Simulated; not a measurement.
Runs of the program on CaHBr. Symmetry: P4/nmm, No. 129, tetragonal system. The conventional cell has a = 3.858 Å, b = 3.858 Å, c = 7.911 Å, α = 90.00°, β = 90.00°, γ = 90.00°. Br (site symmetry 4mm) has 4 Ca at 3.11 Å and 4 H at 3.25 Å as nearest neighbours. Ca (site symmetry 4mm) is surrounded by 4 H at 2.22 Å. H (site symmetry -4m2) has 4 Ca at 2.22 Å as nearest neighbours.

```csv
task,level,cutoff (eV),basis error allowed,gap on the mesh (eV),pressure (GPa),largest force (eV/Å)
band structure,PBEsol,176,0.002 eV/atom,3.68,-0.7,1.14
band structure,r2SCAN,177,0.002 eV/atom,4.37,(b),1.25
single point,PBEsol,195,0.001 eV/atom,3.68,-0.7,1.14
band structure,LDA,175,0.002 eV/atom,3.56,-2.6,(a)
```

Alike in all rows: potentials or basis all-electron LAPW, scalar-relativistic; no spin polarisation; cell as given; k mesh 7 × 7 × 4; smearing fermi-dirac 0.05 eV.

**Question.** Fill in the values left out.

**Answer.** (a) 1.11; (b) 0.7.

Caveats: forces of over 1 eV/Å show positions far from the minimum, so gaps and moduli don't describe the material at rest; the mesh misses the band edges, which the band path finds closer together (some runs); an odd mesh through Γ misses points on the zone boundary, where band edges often lie (some runs).

A k mesh can miss the band edges, and the runs leave out spin-orbit coupling on Br.

Not every run made on this cell is shown here.

Wall time of the runs with 6 atoms in the input: PBEsol single point, 5 s; LDA band structure, 7.7 s; PBEsol band structure, 8.5 s; r2SCAN band structure, 8.7 s. They ran on 4 threads of Intel Xeon 6975P-C (Granite Rapids) or Intel Xeon Platinum 8488C (Sapphire Rapids). This isn't a like-for-like benchmark. The hosts were shared, so the times are rough. The program was a development build.
